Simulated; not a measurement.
Theory: DFT PBE, scalar-relativistic, plane waves, PAW. Settings: cutoff 420 eV, Γ-centred meshes spaced at most about 0.3 Å⁻¹ (2π included), Gaussian smearing. No spin polarisation.

All energies are static (0 K, no zero-point motion).

Two relaxed structures of Al₃GaN₄:

A.

Space group I-42m (No. 121). a = 4.439 Å, b = 4.439 Å, c = 8.875 Å, α = 90.00°, β = 90.00°, γ = 90.00°
```json
{"atom": "Al", "site": "4d", "symmetry": "-4..", "x": "0.0000", "y": "0.5000", "z": "0.2500"}
{"atom": "Al", "site": "2b", "symmetry": "-42m", "x": "0.5000", "y": "0.5000", "z": "0.0000"}
{"atom": "Ga", "site": "2a", "symmetry": "-42m", "x": "0.0000", "y": "0.0000", "z": "0.0000"}
{"atom": "N", "site": "8i", "symmetry": "..m", "x": "0.7569", "y": "0.2431", "z": "0.3720"}
```

B.

Space group Pm (No. 6). a = 5.083 Å, b = 3.151 Å, c = 5.455 Å, α = 90.00°, β = 90.04°, γ = 90.00°
```tsv
atom	site	symmetry	x	y	z
Al	1b	m	0.5002	0.5000	0.1673
Al	1b	m	0.0006	0.5000	0.8350
Al	1a	m	0.0010	0.0000	0.3315
Ga	1a	m	0.4994	0.0000	0.6662
N	1a	m	0.1101	0.0000	0.6663
N	1b	m	0.1228	0.5000	0.1672
N	1b	m	0.6258	0.5000	0.8412
N	1a	m	0.6237	0.0000	0.3253
```

Task: Which would you expect to be lower, and how large is the difference?

Result: B is lower, by 12 meV/atom. A has Al and Ga ordered on zinc blende sites, space group I-42m (No. 121), 10.9 Å³/atom and a gap of 3.30 eV on its mesh; B has Al and Ga ordered on wurtzite sites, space group Pm (No. 6), 10.9 Å³/atom and a gap of 3.37 eV. In A, around Al on a site of symmetry -4 lie 4 N at 1.91 Å; around Ga lie 4 N at 1.97 Å; N is surrounded by 3 Al at 1.90–1.91 Å and 1 Ga at 1.97 Å; 1 more site not described. In B, around Al on its first site lie 4 N at 1.89–1.92 Å; Ga has 4 N at 1.95–1.98 Å; N on its first site is surrounded by 3 Al at 1.91 Å and 1 Ga at 1.98 Å; 5 more sites not described. Origin: A, invented; B, reached from a Materials Project cell.

Kohn–Sham gaps at this level usually fall short of measured ones. Cells relaxed within their symmetry can be saddle points.
